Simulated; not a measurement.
# Cu2WSe4: the band gap up the ladder of functionals

The task here is to estimate one member of a computed series from the others.

Code: an electronic-structure code. PAW datasets, plane waves. (Simulation; spin polarisation is off.)

## Starting point

The cell was relaxed beforehand with r2SCAN+rVV10.

The symmetry is I-42m (No. 121, tetragonal); conventional cell a = 5.517 Å, c = 10.790 Å, 23.46 Å³ an atom. Cu has 4 Se at 2.41 Å and 2 W at 2.76 Å; W has 4 Se at 2.36 Å and 4 Cu at 2.76 Å; Se has 1 W at 2.36 Å and 2 Cu at 2.41 Å.

The structure in full:

```cif
data_structure
_symmetry_space_group_name_H-M 'I-42m'
_symmetry_Int_Tables_number 121
_cell_length_a 5.5173
_cell_length_b 5.5173
_cell_length_c 10.7904
_cell_angle_alpha 90.000
_cell_angle_beta 90.000
_cell_angle_gamma 90.000
_cell_volume 328.47
loop_
_atom_site_label
_atom_site_type_symbol
_atom_site_symmetry_multiplicity
_atom_site_Wyckoff_symbol
_atom_site_fract_x
_atom_site_fract_y
_atom_site_fract_z
_atom_site_occupancy
Cu1 Cu 4 c 0.50000 0.00000 0.00000 1
W1 W 2 a 0.00000 0.00000 0.00000 1
Se1 Se 8 i 0.24332 0.75668 0.13058 1
```

The first run:

input.yaml reads:

```yaml
crystal:
  lattice:
    - [-2.7586513683, 2.7586513683, 5.395207289]
    - [2.7586513683, -2.7586513683, 5.395207289]
    - [2.7586513683, 2.7586513683, -5.395207289]
  atoms:
    - { symbol: Cu, position: [0.0, 0.5, 0.5] }
    - { symbol: Cu, position: [0.5, 0.0, 0.5] }
    - { symbol: W, position: [0.0, 0.0, 0.0] }
    - { symbol: Se, position: [0.8872590031, 0.3738965326, 0.0] }
    - { symbol: Se, position: [0.3738965326, 0.8872590031, 0.0] }
    - { symbol: Se, position: [0.6261034674, 0.6261034674, 0.5133624705] }
    - { symbol: Se, position: [0.1127409969, 0.1127409969, 0.4866375295] }
kpoints:
  mp_grid: { grid: [6, 6, 6] }
  band_path:
    path:
      - [[0.0, 0.0, 0.0], [8.687418745647e-18, -8.687418745647e-18, 0.5], [0.25, 0.25, 0.25], [-2.603166199466e-17, 0.5, 2.603166199466e-17], [0.0, 0.0, 0.0], [0.5, 0.5, -0.5], [0.3153608024824, 0.6846391975176, -0.3153608024824]]
      - [[-0.3153608024824, 0.3153608024824, 0.3153608024824], [0.0, 0.0, 0.0]]
      - [[8.687418745647e-18, -8.687418745647e-18, 0.5], [-0.1307216049647, 0.1307216049647, 0.5]]
      - [[0.5, 0.5, -0.1307216049647], [0.5, 0.5, -0.5]]
    npoints: 10
hamiltonian:
  xc: pbe
scf:
  occupations: { method: fermi_dirac, width: 0.02 }
  n_extra_bands: 5
output:
  forces: true
  stress: true
  eigenvalues: true
```

Launch:

```bash
$ dft run input.yaml --threads 4 --pin off --max-ram 5529MiB --backend cpu --events-out ev --progress --plain --runs-dir out
```

Among the steps run: PBE band path; Single point with r2SCAN; Single point with HSE06; PBE+SOC; Single point with PBE0.

One table of the session follows, with a row left open; its other results are not shown here.

```
  level  gap (eV)
    PBE      1.24
 r2SCAN      1.40
  HSE06      1.96
PBE+SOC         ?
   PBE0      2.65
```

**Question.** Estimate the row for PBE+SOC.

As computed: gap (eV): 1.21. In the column «gap (eV)» it is the lowest.

Meshes: PBE 6×6×6, r2SCAN 6×6×6, HSE06 4×4×4, PBE+SOC 6×6×6, PBE0 4×4×4

In words: The gap runs from 1.21 eV (PBE+SOC) to 2.65 eV (PBE0). Against HSE06, PBE is short by 0.72 eV, at 63 % of it, and r2SCAN 72 %. PBE0 lies 0.69 eV above HSE06, which differs from it by screening the long-range exchange.

To keep in mind: Warnings in the runs' records: stress exchange threshold loose, stress scf threshold loose.

Time and hardware: 5 timed runs behind this (inputs of 7 atoms) took 26 s to 4.3 min of wall time each (median 2.2 min), on 4 threads of Arm Neoverse V1. Among them: PBE band structure, 26 s; r2SCAN single point, 27 s; HSE06 single point, 4.3 min; PBE0 single point, 4.3 min. The times give a sense of scale, and aren't a controlled comparison. The hosts were shared, and the program was a development build.
